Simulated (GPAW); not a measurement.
# MgAl2C2 in GPAW: the effect of functional

The system is MgAl2C2.

```
CELL_PARAMETERS angstrom
3.37700 0.00000 0.00000
-1.68850 2.92457 0.00000
0.00000 0.00000 5.81700
ATOMIC_POSITIONS crystal
Al 0.66667 0.33333 0.62270
Al 0.33333 0.66667 0.37730
Mg 0.00000 0.00000 0.00000
C 0.66667 0.33333 0.26540
C 0.33333 0.66667 0.73460
```

Alike in all runs:

| Item | Value |
| --- | --- |
| Program | GPAW 26.7.0 |
| Task | band structure |
| Cutoff | 800 eV |
| Basis | pw |
| k mesh | 7 × 7 × 4 |
| Occupations | fermi-dirac, width 0.05 eV |
| Spin | no spin polarisation |

```csv
functional,potentials or basis,gap on the mesh (eV),pressure (GPa),largest force (eV/Å)
LDA,the program's PAW data sets (release 1.2.1) made for this functional,1.63,-3.2,3.03
PBEsol,PAW data sets generated in the run's folder for this functional,1.58,1.1,3.07
RPBE,the program's PAW data sets (release 1.2.1) made for this functional,?,?,?
revPBE,the program's PAW data sets (release 1.2.1) made for this functional,1.66,6.0,3.12
BLYP,PAW data sets generated in the run's folder for this functional,1.95,5.2,3.15
```

Problem. What does the run with functional RPBE give?

Solution. gap on the mesh 1.66 eV; pressure 6.7 GPa; largest force 3.13 eV/Å.

Caveats: forces of over 1 eV/Å show positions far from the minimum, so gaps and moduli don't describe the material at rest.

A k mesh can miss the band edges.

Runs at the PBE level aren't shown here.

Wall time of the runs with 5 atoms in the input: revPBE band structure, 1.7 min; PBEsol band structure, 1.7 min; BLYP band structure, 1.8 min; RPBE band structure, 1.8 min; LDA band structure, 1.8 min. They ran on one thread of AMD EPYC 7R43 (Zen 3). Each time covers all that its run computed. The hosts were shared with other jobs.
